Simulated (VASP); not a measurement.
# CdTe: relaxation of the cell, by functional

CdTe, F-43m (no. 216), 2 atoms in the cell.

| Functional | Volume (A^3) | Pressure left (GPa) | Ionic steps | SCF steps in all | Time (s) |
|---|---|---|---|---|---|
| XLYP | 78.567 | -0.03 | 4 | 40 | 36 |
| B86b-PBE | 73.257 | 0.02 | 3 | 36 | 28 |
| SOGGA11 | 77.615 | 0.00 | 5 | 138 | 119 |
| BP86 | 72.760 | 0.01 | 3 | 36 | 30 |

## Input of the first row

INCAR:
```
SYSTEM = CdTe
ALGO = Normal
EDIFF = 1E-7
EDIFFG = -0.01
ENCUT = 600
GGA = LIBXC
GGA_COMPAT = .FALSE.
IBRION = 2
ISIF = 3
ISMEAR = 0
LASPH = .TRUE.
LCHARG = .FALSE.
LIBXC1 = GGA_XC_XLYP
LREAL = .FALSE.
LWAVE = .FALSE.
NELM = 100
NSW = 40
PREC = Accurate
SIGMA = 0.02
```

KPOINTS:
```
k-points
0
Gamma
  6 6 6
```

POSCAR:
```
CdTe
1.0
    0.0000000000      3.2050000000      3.2050000000
    3.2050000000      0.0000000000      3.2050000000
    3.2050000000      3.2050000000      0.0000000000
Te Cd
1 1
Direct
    0.7500000000      0.7500000000      0.7500000000
    0.0000000000      0.0000000000      0.0000000000
```

Commands:
```
cat potpaw_PBE.64/Te/POTCAR potpaw_PBE.64/Cd/POTCAR > POTCAR
mpirun -np 1 vasp_std > vasp.out
```

Changes of the last row against the first:
```
- LIBXC1 = GGA_XC_XLYP
+ LIBXC1 = GGA_X_B88
+ LIBXC2 = GGA_C_P86
```

VASP 6.6.1 took 36 s on 1 core (Intel Xeon 6975P-C (Granite Rapids)), a shared host.
